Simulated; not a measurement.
Crystal: MnPt.

```
Pt Mn
1.0
     2.83000    0.00000    0.00000
     0.00000    2.83000    0.00000
     0.00000    0.00000    3.66000
Pt Mn
1 1
Direct
  0.50000 0.50000 0.50000
  0.00000 0.00000 0.00000
```

Base run:

| Quantity | Value |
| --- | --- |
| Program | unnamed code |
| Functional | PBE |
| Potentials or basis | built-in PAW |
| Cutoff | 420 eV (not typed: the program's choice for these potentials) |
| k mesh | 9 × 9 × 7 |
| Occupations | fermi-dirac, width 0.05 eV |
| Spin | collinear spin, ferromagnetic start |
| Starting moments | [0.0, 4.0] μB |

Its results: band gap on the k mesh none (metal or under the smearing width); pressure 4.4 GPa; net moment 4.16 μB per cell; site moments Pt +0.36; Mn +3.72 μB.

**Question.** The run is repeated on the same cell with these changes: functional from PBE to LDA. What comes out?

**Answer.** Band gap on the k mesh none (metal or under the smearing width); pressure -11.4 GPa; net moment 4.01 μB per cell; site moments Pt +0.35; Mn +3.56 μB.

LDA binds more tightly than PBE, so the same cell stands under less pressure.

Caveats: spin-orbit coupling is left out, which moves the levels of the heavy elements; the PAW data sets come from PBE, with cores solved anew for the run's functional, which leaves a small shift of forces and pressure (some runs).

Wall-clock times with 2 atoms in the input: LDA band structure, 10 s; PBE band structure, 11 s. They ran on one thread of Intel Xeon at 2.3 GHz. Launch command: `dft run input.yaml --threads 1 --pin off --max-ram 3584MiB --backend cpu --events-out ev --progress --plain --runs-dir out`. The times give a sense of scale, and aren't a controlled comparison. The hosts were shared, so the times are rough. The program was a development build.
